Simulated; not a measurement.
The cell is the one relaxed in the Materials Project (mp-1476), not relaxed further here; entries there can be hypothetical.

ScS: DFT, PBE, all-electron LAPW, scalar-relativistic.

```yaml
crystal:
  lattice:
    - [0.0, 2.6087854578, 2.6087854578]
    - [2.6087854578, 0.0, 2.6087854578]
    - [2.6087854578, 2.6087854578, 0.0]
  atoms:
    - { symbol: Sc, position: [0.5, 0.5, 0.5] }
    - { symbol: S, position: [0.0, 0.0, 0.0] }
kpoints:
  mp_grid: { grid: [11, 11, 11] }
  band_path:
    path:
      - [0.0, 0.0, 0.0]
      - [0.5, 0.0, 0.5]
      - [0.625, 0.25, 0.625]
      - [0.375, 0.375, 0.75]
      - [0.0, 0.0, 0.0]
      - [0.5, 0.5, 0.5]
      - [0.5, 0.25, 0.75]
      - [0.5, 0.0, 0.5]
    npoints: 8
scf:
  occupations: { method: fermi_dirac, width: 0.05 }
hamiltonian:
  xc: pbe
  pseudopotentials: { kind: all_electron, lapw: { basis_error: 0.00025 } }
output:
  forces: true
  stress: true
  eigenvalues: true
  populations: true
  dos: { projected: true, de: 0.2, e_range: [-14, 8] }
```

Output:

```
Sc: projections on atomic orbitals take those of the free atom 1s2 2s2 2p6 3s2 3p6 3d1 4s2, of charge +0.00 (hamiltonian.pseudopotentials.projection_atoms)
S: projections on atomic orbitals take those of the free atom 1s2 2s2 2p6 3s2 3p4, of charge +0.00 (hamiltonian.pseudopotentials.projection_atoms)
LAPW: plane waves up to 8.148 Å⁻¹, error target 2.5e-4 eV per atom; small_component_spin mean_spin; S in spheres of 1.173 Å, 14 of its electrons in bands, Dirac shells []; Sc in spheres of 1.436 Å, 11 of its electrons in bands, Dirac shells []
Engine: dft
Pseudopotentials: kind: all_electron
Pseudopotential: Sc, LAPW, valence charge 11, Koelling and Harmon's equation, gaussian nucleus
Pseudopotential: S, LAPW, valence charge 14, Koelling and Harmon's equation, gaussian nucleus
Functional definition: PBE
  parameter kappa = 0.804
  parameter beta = 0.06672455060314922
  exchange = pbe_x(kappa = kappa, mu = beta*pi^2/3)
  correlation = pbe_c(beta = beta)
Crystal: 2 atoms, lattice volume = 35.510 Å³
Basis set: ecut = 252.9271132424827 eV, 331 PW (Γ), exchange–correlation at level 2
Bands: 17, of which v1, the nominal top of the filled ones, is band 13 counted from 1 (12 counted from 0)
Symmetry: 48 space group operations
Space group: Fm-3m (ITA 225), of the structure as read, at distance tolerance 3.3e-5 Å
k-points: 56 of 1331
Non-local potential: Sc, projectors of the file, none
Non-local potential: S, projectors of the file, none
Initial density: superposition of atomic densities (chi_scale 0.1, normalization cell, long waves kept (reshape's long-wave potential 0.00 eV rms))
Initial wavefunctions: plane waves of lowest kinetic energy (no species holds an atomic orbital)
Functional: x = pbe(κ = 0.804, μ = 0.2195149727645171), c = pbe(β = 0.06672455060314922)
iter 1 solved again at ethr=2.14e-3 eV; its pass at ethr=1.00e-1 eV (dr2=5.35e-1 eV) is discarded
SCF iter   1: F=—  HF=-31662.170789 eV  |F-HF|=—  |Δ(HF+E_count)|=         —  Δρ=2.93e-2  dr2=5.39e-1  ethr=2.14e-3  ⟨swp⟩=2.1  Hψ=12301  notcnv=0
automatic band count: the SCF goes on with 21 bands, as 17 were too few: the levels above may hold too much charge
preconditioner: auto → Kerker (q_TF=auto, 2.573 Å⁻¹)  [metal: Δε(μ)=0.007 eV  Ē_g=11.601 eV  σ=0.050 eV  W_gap=0.03  n_scr=14 (ndim 8)  ℏωp=18.7 eV  f_vac=0.000  D(μ)=1.19/eV (n_scr^D=14)]
SCF iter   2: F=—  HF=-31662.009151 eV  |F-HF|=—  |Δ(HF+E_count)|=   1.62e-1  Δρ=1.34e-2  dr2=1.10e-1  ethr=2.14e-3  ⟨swp⟩=2.0  Hψ=3584  notcnv=0
SCF iter   3: F=—  HF=-31662.007558 eV  |F-HF|=—  |Δ(HF+E_count)|=   1.59e-3  Δρ=9.75e-3  dr2=6.12e-2  ethr=4.39e-4  ⟨swp⟩=2.0  Hψ=3167  notcnv=0
iter 4 solved again at ethr=2.44e-6 eV; its pass at ethr=2.45e-4 eV (dr2=6.10e-4 eV) is discarded
SCF iter   4: F=—  HF=-31662.006387 eV  |F-HF|=—  |Δ(HF+E_count)|=         —  Δρ=1.72e-3  dr2=6.10e-4  ethr=2.44e-6  ⟨swp⟩=2.0  Hψ=5656  notcnv=0
the basis was enlarged: its passes take 1.2 MiB over the memory plan, 1 of 1 planned eigensolver slots
SCF iter   5: F=—  HF=-31662.005456 eV  |F-HF|=—  |Δ(HF+E_count)|=   9.31e-4  Δρ=3.38e-4  dr2=2.29e-5  ethr=2.44e-6  ⟨swp⟩=2.8  Hψ=3201  notcnv=0
SCF iter   6: F=—  HF=-31662.005469 eV  |F-HF|=—  |Δ(HF+E_count)|=   1.31e-5  Δρ=1.46e-4  dr2=9.73e-6  ethr=9.15e-8  ⟨swp⟩=2.9  Hψ=3228  notcnv=0
SCF iter   7: F=—  HF=-31662.005470 eV  |F-HF|=—  |Δ(HF+E_count)|=   1.52e-6  Δρ=3.10e-5  dr2=2.34e-7  ethr=3.89e-8  ⟨swp⟩=2.3  Hψ=3165  notcnv=0
SCF iter   8: F=-31662.005471 eV  HF=-31662.005471 eV  |F-HF|=2.55e-8  |Δ(HF+E_count)|=   2.51e-7  Δρ=7.72e-6  dr2=2.24e-8  ethr=9.34e-10  ⟨swp⟩=3.0  Hψ=3305  notcnv=0
SCF 1 converged in 8 iterations: F = -31662.005471 eV  dr2 = 2.24e-8
NSCF: frozen V_eff on 57 k-points
SCF converged after 8 iterations
Free energy (F): -31662.005471 eV
Harris-Foulkes:  -31662.005471 eV  (|F-HF|=2.55e-8)
Internal energy: -31661.995587 eV  (E = F + TS)
E sigma→0 (E₀):  -31662.000529 eV
Entropy (-TS):   -0.009883 eV (-4.942 meV/atom)
Fermi energy:    12.782872 eV
--- Per-component energies (eV) ---
  E_band       = -1341.347008
  E_kinetic    = 31889.771477
  E_xc         = -1764.446717
  E_electrostatic = -61787.320348  (all electrons and nuclei)
  E_smearing   = -0.009883  (= −TS)
  E_closure    = 0.000000  (closes the sum)
  E_atoms      = -31649.576235  (free atoms, spherical and without spin; not in F)
  Σ components = -31662.005471   (vs F -31662.005471, Δ=0.00e0)
  Basis errors (estimates in eV, not in F): energy 8.2e-5 per atom: plane waves 7.1e-5 (3.8e-5 summed), levels above the bands 9.0e-80, relativity 3.7e-9, radial functions 1.0e-5, core shells 1.9e-7; eigenvalues (radial functions only) 7.8e-7; not estimated: angular momenta, meshes, grids; target (lapw.basis_error) 2.5e-4; muffin-tin radii S 1.173 Å, Sc 1.436 Å
--- Forces (eV/Å), atoms counted from 1 ---
  atom   1  Sc     0.00000000     0.00000000     0.00000000
  atom   2  S     -0.00000000     0.00000000    -0.00000000
  max |Σ_I F_I| component: 1.19e-30 eV/Å
--- Stress (GPa, compression-positive) ---
        0.035582       0.000000       0.000000
        0.000000       0.035582      -0.000000
        0.000000      -0.000000       0.035582
  P = ⅓ Tr σ = 0.0356 GPa (0.356 kbar)
--- Band table (eV; the first three rows and the last of 56) ---
  k-point 0: bands = ["-194.2139", "-138.9823", "-138.9823", "-138.9823", "-37.6077", "-16.2129", "-16.2129", "-16.2129", "-2.7041", "9.7608", "9.7608", "9.7608", "12.4831", "12.4831", "12.4831", "12.9653", "12.9653", "15.1739", "21.3606", "22.8513", "22.8513"]
  k-point 1: bands = ["-194.2139", "-138.9823", "-138.9823", "-138.9823", "-37.6065", "-16.2270", "-16.2141", "-16.2141", "-2.6159", "9.2018", "9.4905", "9.4905", "12.6263", "12.6263", "12.6420", "13.3299", "13.3299", "15.6222", "21.1707", "22.6999", "22.6999"]
  k-point 2: bands = ["-194.2139", "-138.9823", "-138.9823", "-138.9823", "-37.6034", "-16.2647", "-16.2175", "-16.2175", "-2.3680", "8.0687", "8.9492", "8.9492", "12.8889", "12.9669", "12.9669", "14.2135", "14.2135", "16.5891", "20.5880", "22.0947", "22.0947"]
  k-point 55: bands = ["-194.2139", "-138.9823", "-138.9823", "-138.9823", "-37.5882", "-16.3138", "-16.3092", "-16.2689", "-1.4229", "6.9615", "6.9617", "7.5985", "13.2455", "13.8407", "14.7536", "14.9810", "15.0646", "19.1995", "20.0695", "20.1809", "21.2502"]
--- Löwdin populations: 2 sites ---
  site symbol       q [e]
     0     Sc     20.4440
     1      S     16.4490
  spilling = 0.002892 (of n_electrons = 37.000000)
```

populations.tsv:

```
# site	symbol	l	j	q
# orbitals = lowdin
# n_electrons = 37.000000
# spilling = 0.002892
# projection_atom_Sc: 1s2 2s2 2p6 3s2 3p6 3d1 4s2
# projection_atom_S: 1s2 2s2 2p6 3s2 3p4
0	Sc	0_1S	-	1.999987
0	Sc	0_2S	-	1.999228
0	Sc	0_3S	-	1.977002
0	Sc	0_4S	-	0.431182
0	Sc	1_2P	-	5.999990
0	Sc	1_3P	-	5.994634
0	Sc	2_3D	-	2.041975
1	S	0_1S	-	1.999886
1	S	0_2S	-	1.992000
1	S	0_3S	-	1.671007
1	S	1_2P	-	5.999010
1	S	1_3P	-	4.787099
```

Spin polarisation is left out, and whether a magnetic state lies lower isn't shown here.

Timing: the run behind this (2 atoms in its input) needed 10 s of wall time on one thread (processor not recorded). The program was a development build.
